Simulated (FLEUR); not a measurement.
# Cu3Pt (Pm-3m) in FLEUR: further runs

Runs on Cu3Pt. Level: LDA. Tasks: band structure, equation of state.

Program: FLEUR MaX-R8.1 (later development tree). These are calculated values, not measurements. Logs are shortened: lines on timing, memory, paths and dates and some standing lists are left out, and cuts for length are marked.

## (1) The structure

It takes space group Pm-3m (No. 221, cubic). The conventional cell has a = 3.710 Å, b = 3.710 Å, c = 3.710 Å, α = 90.00°, β = 90.00°, γ = 90.00°. Around Pt (site symmetry m-3m) lie 12 Cu at 2.62 Å. Around Cu (site symmetry 4/mmm) lie 4 Pt at 2.62 Å and 8 Cu at 2.62 Å.

## (2) Band structure, LDA

inp.xml

```xml
<?xml version="1.0" encoding="UTF-8" standalone="no"?>
<fleurInput fleurInputVersion="0.39">
   <comment>
      Cu3Pt                                                                                               
   </comment>
   <calculationSetup>
      <cutoffs Kmax="4.9" Gmax="15.2" GmaxXC="15.2" numbands="0"/>
      <scfLoop itmax="60" minDistance="0.00001" maxIterBroyd="15" imix="Anderson" alpha="0.05" precondParam="0.0" spinf="2.0" sdNocoIR="T"/>
      <coreElectrons ctail="T" frcor="F" kcrel="0" coretail_lmax="0"/>
      <xcFunctional name="vwn" relativisticCorrections="F"/>
      <magnetism jspins="1"/>
      <soc l_soc="F" theta="0.0" phi="0.0" spav="F"/>
      <expertModes spex="0" secvar="F"/>
      <geometryOptimization l_f="F" forcealpha="1.0" forcemix="BFGS" epsdisp="0.00001" epsforce="0.00001"/>
      <ldaU l_linMix="F" mixParam="0.05" spinf="1.0"/>
   </calculationSetup>
   <cell>
      <bzIntegration valenceElectrons="75.0" mode="hist" fermiSmearingEnergy="0.00183747">
         <kPointListSelection listName="default-1"/>
         <!-- k-points included here -->
         <xi:include xmlns:xi="http://www.w3.org/2001/XInclude" href="kpts.xml"> </xi:include>
      </bzIntegration>
      <!-- symmetry operations included here -->
      <xi:include xmlns:xi="http://www.w3.org/2001/XInclude" href="sym.xml"> </xi:include>
[... 36 lines left out ...]
         <lo type="SCLO" l="1" n="3" eDeriv="0"/>
         <lo type="SCLO" l="1" n="3" eDeriv="1"/>
         <lo type="SCLO" l="2" n="3" eDeriv="2"/>
         <lo type="SCLO" l="3" n="4" eDeriv="2"/>
      </species>
   </atomSpecies>
   <atomGroups>
      <atomGroup species="Platinum (Pt)">
         <relPos label="                   1">.0000000000 .0000000000 .0000000000</relPos>
         <force calculate="T" relaxXYZ="TTT"/>
      </atomGroup>
      <atomGroup species="Copper (Cu)">
         <relPos label="                   2">1.000/2.000 1.000/2.000 .0000000000</relPos>
         <relPos label="                   3">1.000/2.000 .0000000000 1.000/2.000</relPos>
         <relPos label="                   4">.0000000000 1.000/2.000 1.000/2.000</relPos>
         <force calculate="T" relaxXYZ="TTT"/>
      </atomGroup>
   </atomGroups>
   <output dos="F" band="F" slice="F">
      <checks vchk="F" cdinf="F"/>
      <bandDOS minEnergy="-.5*Htr" maxEnergy="0.5*Htr" sigma="0.015" storeEVData="T"/>
      <vacuumDOS vacdos="F" integ="F" star="F" nstars="0" locx1="0.0" locy1="0.0" locx2="0.0" locy2="0.0" nstm="0" tworkf="0.0"/>
      <unfoldingBand unfoldBand="F" supercellX="1" supercellY="1" supercellZ="1"/>
      <plotting iplot="0" polar="F">
         <plot TwoD="T" vec1="  1.0  0.0  0.0" vec2="  0.0  1.0  0.0" vec3="  0.0  0.0  1.0" zero="  0.0  0.0  0.0" file="plot"/>
      </plotting>
      <chargeDensitySlicing numkpt="0" minEigenval="0.0" maxEigenval="0.0" nnne="0" pallst="F"/>
      <specialOutput eonly="F"/>
      <moessbauerParams electricFieldGradient="T" isomerShift="T" coreHyperfine="T" valenceHyperfine="T"/>
      <magneticCircularDichroism mcd="F" energyLo="-10.0" energyUp="0.0"/>
   </output>
  <!-- We include the file relax.xml here to enable relaxations (see documentation) -->
  <xi:include xmlns:xi="http://www.w3.org/2001/XInclude" href="relax.xml"> <xi:fallback/> </xi:include>
</fleurInput>
```

crystal.txt

```
Cu3Pt
&input cartesian=F /
3.7100000000  0.0000000000  0.0000000000
0.0000000000  3.7100000000  0.0000000000
0.0000000000  0.0000000000  3.7100000000
1.8897261246
1.0 1.0 1.0

4
78 0.0000000000  0.0000000000  0.0000000000
29 0.5000000000  0.5000000000  0.0000000000
29 0.5000000000  0.0000000000  0.5000000000
29 0.0000000000  0.5000000000  0.5000000000

&kpt div1=7 div2=7 div3=7 gamma=T /
```

inp.xml (bands)

```
<?xml version="1.0" encoding="UTF-8" standalone="no"?>
<fleurInput fleurInputVersion="0.39">
   <comment>
      Cu3Pt                                                                                               
   </comment>
   <calculationSetup>
      <cutoffs Kmax="4.9" Gmax="15.2" GmaxXC="15.2" numbands="0"/>
      <scfLoop itmax="60" minDistance="0.00001" maxIterBroyd="15" imix="Anderson" alpha="0.05" precondParam="0.0" spinf="2.0" sdNocoIR="T"/>
      <coreElectrons ctail="T" frcor="F" kcrel="0" coretail_lmax="0"/>
      <xcFunctional name="vwn" relativisticCorrections="F"/>
      <magnetism jspins="1"/>
      <soc l_soc="F" theta="0.0" phi="0.0" spav="F"/>
      <expertModes spex="0" secvar="F"/>
      <geometryOptimization l_f="F" forcealpha="1.0" forcemix="BFGS" epsdisp="0.00001" epsforce="0.00001"/>
      <ldaU l_linMix="F" mixParam="0.05" spinf="1.0"/>
   </calculationSetup>
   <cell>
      <bzIntegration valenceElectrons="75.0" mode="hist" fermiSmearingEnergy="0.00183747">
         <kPointListSelection listName="path-1"/>
         <!-- k-points included here -->
         <xi:include xmlns:xi="http://www.w3.org/2001/XInclude" href="kpts.xml"> </xi:include>
      </bzIntegration>
      <!-- symmetry operations included here -->
      <xi:include xmlns:xi="http://www.w3.org/2001/XInclude" href="sym.xml"> </xi:include>
[... 36 lines left out ...]
         <lo type="SCLO" l="1" n="3" eDeriv="0"/>
         <lo type="SCLO" l="1" n="3" eDeriv="1"/>
         <lo type="SCLO" l="2" n="3" eDeriv="2"/>
         <lo type="SCLO" l="3" n="4" eDeriv="2"/>
      </species>
   </atomSpecies>
   <atomGroups>
      <atomGroup species="Platinum (Pt)">
         <relPos label="                   1">.0000000000 .0000000000 .0000000000</relPos>
         <force calculate="T" relaxXYZ="TTT"/>
      </atomGroup>
      <atomGroup species="Copper (Cu)">
         <relPos label="                   2">1.000/2.000 1.000/2.000 .0000000000</relPos>
         <relPos label="                   3">1.000/2.000 .0000000000 1.000/2.000</relPos>
         <relPos label="                   4">.0000000000 1.000/2.000 1.000/2.000</relPos>
         <force calculate="T" relaxXYZ="TTT"/>
      </atomGroup>
   </atomGroups>
   <output dos="F" band="T" slice="F">
      <checks vchk="F" cdinf="F"/>
      <bandDOS minEnergy="-.5*Htr" maxEnergy="0.5*Htr" sigma="0.015" storeEVData="T"/>
      <vacuumDOS vacdos="F" integ="F" star="F" nstars="0" locx1="0.0" locy1="0.0" locx2="0.0" locy2="0.0" nstm="0" tworkf="0.0"/>
      <unfoldingBand unfoldBand="F" supercellX="1" supercellY="1" supercellZ="1"/>
      <plotting iplot="0" polar="F">
         <plot TwoD="T" vec1="  1.0  0.0  0.0" vec2="  0.0  1.0  0.0" vec3="  0.0  0.0  1.0" zero="  0.0  0.0  0.0" file="plot"/>
      </plotting>
      <chargeDensitySlicing numkpt="0" minEigenval="0.0" maxEigenval="0.0" nnne="0" pallst="F"/>
      <specialOutput eonly="F"/>
      <moessbauerParams electricFieldGradient="T" isomerShift="T" coreHyperfine="T" valenceHyperfine="T"/>
      <magneticCircularDichroism mcd="F" energyLo="-10.0" energyUp="0.0"/>
   </output>
  <!-- We include the file relax.xml here to enable relaxations (see documentation) -->
  <xi:include xmlns:xi="http://www.w3.org/2001/XInclude" href="relax.xml"> <xi:fallback/> </xi:include>
</fleurInput>
```

Potentials or basis: all-electron, FLAPW.

Run with:

```
> inpgen -f crystal.txt -profile fastHighL
> # inp.xml edited to the form shown
> fleur_MPI
> fleur_MPI   # second run, on inp.xml (bands)
```

The log of the run:

```text
Welcome to FLEUR        (www.flapw.de)
      MaX-Release 8.1          (www.max-centre.eu)

 ========== k-point set info ==========
 Selected k-point list: default-1
 k-point list type: mesh
 7 x 7 x 7
 Number of k points: 20

 ------------Calculation Setup---------------------------
 Number of MPI-tasks      :            1
 Number of PE/node        :            1
 Number of OMP-threads    :            1
 Most efficient MPI parallelization for:
           1           2           4           5          10          20
 Additional eigenvalue parallelization possible
 Number of basis functions:          843
 Approximate size of matrices (H+S) per k-point:         0.011 GB
 --------------------------------------------------------
 Iteration:     1   Distance:      36.12475351 me/bohr^3
 Iteration:     2   Distance:      25.11613138 me/bohr^3
 Iteration:     3   Distance:      10.90687573 me/bohr^3
 Iteration:     4   Distance:       6.39272616 me/bohr^3
 Iteration:     5   Distance:       5.29031037 me/bohr^3
 Iteration:     6   Distance:       1.41498184 me/bohr^3
 Iteration:     7   Distance:       1.68306370 me/bohr^3
 Iteration:     8   Distance:       0.30622883 me/bohr^3
 Iteration:     9   Distance:       0.23854533 me/bohr^3
 Iteration:    10   Distance:       0.06004479 me/bohr^3
 Iteration:    11   Distance:       0.02159507 me/bohr^3
 Iteration:    12   Distance:       0.01055187 me/bohr^3
 Iteration:    13   Distance:       0.00864033 me/bohr^3
 Iteration:    14   Distance:       0.00202049 me/bohr^3
 Iteration:    15   Distance:       0.00012614 me/bohr^3
 Iteration:    16   Distance:       0.00009942 me/bohr^3
 Iteration:    17   Distance:       0.00008580 me/bohr^3
 Iteration:    18   Distance:       0.00001843 me/bohr^3
 Iteration:    19   Distance:       0.00001054 me/bohr^3
 Iteration:    20   Distance:       0.00000323 me/bohr^3

 ********************************************************************
 Run finished successfully
 Stop message:
   all done
 ********************************************************************
```

It took 3.8 min on 1 thread of Arm Neoverse N1, shared host; peak memory 0.08 GiB.

What came out:

```yaml
Free_energy: -636582.8350 eV
Band_gap_along_the_path: none (metal or under the smearing width)
Valence_electrons_inside_the_program's_atomic_spheres: Pt 16.91; Cu 17.36 (radii Pt 2.59, Cu 2.0 bohr)
```

Levels at the corners of the path, in eV from the Fermi level:
```tsv
point	band 36	band 37	band 38	band 39	band 40	band 41
Γ	-0.11	-0.11	1.83	1.83	1.83	7.12
X	-1.21	-1.08	-0.16	6.63	6.63	7.52
M	-1.50	-0.08	-0.08	0.80	1.76	9.08
Γ	-0.11	-0.11	1.83	1.83	1.83	7.12
R	-0.51	-0.51	-0.40	-0.40	-0.40	3.71
X	-1.21	-1.08	-0.16	6.63	6.63	7.52
M	-1.50	-0.08	-0.08	0.80	1.76	9.08
R	-0.51	-0.51	-0.40	-0.40	-0.40	3.71
```

Core levels (eV from the Fermi level):
| atom | levels |
| --- | --- |
| 1 Pt | 1s1/2 -78248.3, 2s1/2 -13734.0, 2p1/2 -13165.8, 2p3/2 -11438.4, 3s1/2 -3222.6, 3p1/2 -2967.2, 3p3/2 -2587.6, 4s1/2 -688.9, 3d3/2 -2161.5, 3d5/2 -2079.6, 4p1/2 -580.7, 4p3/2 -490.0, 4d3/2 -312.5, 4d5/2 -295.6, 4f5/2 -68.5, 4f7/2 -65.1 |
| 2 Cu | 1s1/2 -8828.4, 2s1/2 -1057.6, 2p1/2 -927.3, 2p3/2 -906.9 |
| 3 Cu | 1s1/2 -8828.4, 2s1/2 -1057.6, 2p1/2 -927.3, 2p3/2 -906.9 |
| 4 Cu | 1s1/2 -8828.4, 2s1/2 -1057.6, 2p1/2 -927.3, 2p3/2 -906.9 |

Caveat: spin-orbit coupling is left out, which moves the levels of the heavy elements.

## (3) Equation of state, LDA, 12.00 Å³/atom (volume scaled by 0.94)

Changes to inp.xml since step 2:

```diff
@@ -6,3 +6,3 @@
    <calculationSetup>
-      <cutoffs Kmax="4.9" Gmax="15.2" GmaxXC="15.2" numbands="0"/>
+      <cutoffs Kmax="5.05" Gmax="15.7" GmaxXC="15.7" numbands="0"/>
       <scfLoop itmax="60" minDistance="0.00001" maxIterBroyd="15" imix="Anderson" alpha="0.05" precondParam="0.0" spinf="2.0" sdNocoIR="T"/>
@@ -24,3 +24,3 @@
       <xi:include xmlns:xi="http://www.w3.org/2001/XInclude" href="sym.xml"> </xi:include>
-      <bulkLattice scale="1.0">
+      <bulkLattice scale="0.9795861087">
          <bravaisMatrix>
@@ -34,3 +34,3 @@
       <species name="Platinum (Pt)" element="Pt" atomicNumber="78">
-         <mtSphere radius="2.59" gridPoints="857" logIncrement="0.016"/>
+         <mtSphere radius="2.51" gridPoints="857" logIncrement="0.016"/>
          <atomicCutoffs lmax="10" lnonsphr="10"/>
@@ -51,3 +51,3 @@
       <species name="Copper (Cu)" element="Cu" atomicNumber="29">
-         <mtSphere radius="2.0" gridPoints="661" logIncrement="0.018"/>
+         <mtSphere radius="1.94" gridPoints="661" logIncrement="0.018"/>
          <atomicCutoffs lmax="8" lnonsphr="8"/>
```

Potentials or basis: all-electron, FLAPW.

Run with:

```
> inpgen -f crystal.txt -profile fastHighL
> # inp.xml edited to the form shown
> fleur_MPI
```

It took 3.5 min on 1 thread of Arm Neoverse N1, shared host; peak memory 0.09 GiB.

It converged, with:

- Free energy: -636582.9620 eV
- Band gap on the k mesh: none (metal or under the smearing width)
- Valence electrons inside the program's atomic spheres: Pt 16.72; Cu 17.25 (radii Pt 2.51, Cu 1.94 bohr)

## (4) Equation of state, LDA, 12.26 Å³/atom (volume scaled by 0.96)

Changes to inp.xml since step 3:

```diff
@@ -24,3 +24,3 @@
       <xi:include xmlns:xi="http://www.w3.org/2001/XInclude" href="sym.xml"> </xi:include>
-      <bulkLattice scale="0.9795861087">
+      <bulkLattice scale="0.9864848297">
          <bravaisMatrix>
```

Run with:

```
> inpgen -f crystal.txt -profile fastHighL
> # inp.xml edited to the form shown
> fleur_MPI
```

It took 3.6 min on 1 thread of Arm Neoverse N1, shared host; peak memory 0.09 GiB.

Results (log left out):

| Quantity | Value |
| --- | --- |
| Free energy | -636582.9432 eV |
| Band gap on the k mesh | none (metal or under the smearing width) |
| Valence electrons inside the program's atomic spheres | Pt 16.68; Cu 17.24 (radii Pt 2.51, Cu 1.94 bohr) |

## (5) Equation of state, LDA, 12.77 Å³/atom

Changes to inp.xml since step 4:

```diff
@@ -24,3 +24,3 @@
       <xi:include xmlns:xi="http://www.w3.org/2001/XInclude" href="sym.xml"> </xi:include>
-      <bulkLattice scale="0.9864848297">
+      <bulkLattice scale="1.0000000000">
          <bravaisMatrix>
```

Run with:

```
> inpgen -f crystal.txt -profile fastHighL
> # inp.xml edited to the form shown
> fleur_MPI
```

Run time: 3.8 min. Hardware: 1 thread of Arm Neoverse N1, shared host; peak memory 0.09 GiB.

Results (log left out):

```
Free energy                                           : -636582.8317 eV
Band gap on the k mesh                                : none (metal or under the smearing width)
Valence electrons inside the program's atomic spheres : Pt 16.61; Cu 17.21 (radii Pt 2.51, Cu 1.94 bohr)
```

## (6) Equation of state, LDA, 13.28 Å³/atom (volume scaled by 1.04)

Changes to inp.xml since step 5:

```diff
@@ -24,3 +24,3 @@
       <xi:include xmlns:xi="http://www.w3.org/2001/XInclude" href="sym.xml"> </xi:include>
-      <bulkLattice scale="1.0000000000">
+      <bulkLattice scale="1.0131594038">
          <bravaisMatrix>
```

Potentials or basis: all-electron, FLAPW.

Run with:

```
> inpgen -f crystal.txt -profile fastHighL
> # inp.xml edited to the form shown
> fleur_MPI
```

Wall time 4 min (1 thread of Arm Neoverse N1, shared host); peak memory 0.09 GiB.

It converged, with:

```yaml
Free_energy: -636582.6413 eV
Band_gap_on_the_k_mesh: none (metal or under the smearing width)
Valence_electrons_inside_the_program's_atomic_spheres: Pt 16.55; Cu 17.19 (radii Pt 2.51, Cu 1.94 bohr)
```

## (7) Equation of state, LDA, 13.53 Å³/atom (volume scaled by 1.06)

Changes to inp.xml since step 6:

```diff
@@ -24,3 +24,3 @@
       <xi:include xmlns:xi="http://www.w3.org/2001/XInclude" href="sym.xml"> </xi:include>
-      <bulkLattice scale="1.0131594038">
+      <bulkLattice scale="1.0196128224">
          <bravaisMatrix>
```

Run with:

```
> inpgen -f crystal.txt -profile fastHighL
> # inp.xml edited to the form shown
> fleur_MPI
```

Run time: 4.3 min. Hardware: 1 thread of Arm Neoverse N1, shared host; peak memory 0.09 GiB.

It converged, with:

```
Free energy                                           : -636582.5222 eV
Band gap on the k mesh                                : none (metal or under the smearing width)
Valence electrons inside the program's atomic spheres : Pt 16.53; Cu 17.18 (radii Pt 2.51, Cu 1.94 bohr)
```

## (8) Equation of state, LDA

Potentials or basis: all-electron, FLAPW.

This step only gathers the single runs of the series.

What came out:

```
Equilibrium volume : 11.96 Å³/atom (rough: see the caveat)
Bulk modulus       : 219 GPa (rough)
```

Energy against volume, from the lowest point:
| volume (Å³/atom) | energy (meV/atom) |
| --- | --- |
| 12.000 | 0.00 |
| 12.256 | 4.71 |
| 12.766 | 32.56 |
| 13.277 | 80.19 |
| 13.532 | 109.94 |

Caveat: the minimum lies near or beyond the end of the volumes run. Spin-orbit coupling is left out, which matters for the levels of Pt.
